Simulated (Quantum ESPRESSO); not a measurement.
## CsH: zone-centre phonons and dielectric response under several settings

```xyz
2
Lattice="0.0000 3.1880 3.1880 3.1880 0.0000 3.1880 3.1880 3.1880 0.0000" Properties=species:S:1:pos:R:3 pbc="T T T"
Cs    0.0000    0.0000    0.0000
H     3.1880    3.1880    3.1880
```

All runs used Quantum ESPRESSO 7.5; k mesh 4 × 4 × 4, shifted; relaxed cell; no spin polarisation; occupations smeared at first, fixed for the response.

```csv
level,potentials,cutoff (eV),volume (Å³/atom),lowest optical mode without the field (cm⁻¹),highest mode with the field (cm⁻¹),ε∞ (mean),ε0 (mean),Born charge of atom 1 (e),sum of the Born charges (e)
LDA,PseudoDojo 0.4.1 SR LDA standard,1007,28.26,455,728,3.49,8.9,1.15,0.02
PW91,PseudoDojo 0.4.1 SR PBE standard,980,32.87,358,666,3.01,10.4,1.13,0.01
AM05,PseudoDojo 0.4.1 SR PBE standard,980,32.70,350,659,3.08,10.9,1.13,0.01
BLYP,PseudoDojo 0.4.1 SR PBE standard,980,35.73,315,642,2.81,11.6,1.13,0.00
vdW-DF-cx,PseudoDojo 0.4.1 SR PBE standard,980,?,?,?,?,?,?,?
```

Problem. What stands in the row left open?

Solution. Volume 31.05 Å³/atom; lowest optical mode without the field 417 cm⁻¹; highest mode with the field 705 cm⁻¹; ε∞ 3.11; ε0 8.9; Born charge of atom 1 1.13 e; sum of the Born charges 0.01 e.

Caveats: the potentials were made for another functional, which shifts forces and pressure (some runs).

For the row left open. Caveat: the potentials were made for another functional, which shifts forces and pressure.

Wall time of the runs: LDA phonon run, 97 s; PW91 phonon run, 1.7 min; AM05 phonon run, 1.8 min; BLYP phonon run, 1.9 min; vdW-DF-cx phonon run, 6.7 min. They ran on one thread of Intel Xeon 6975P-C (Granite Rapids). This isn't a like-for-like benchmark. The hosts were shared, so the times are rough.
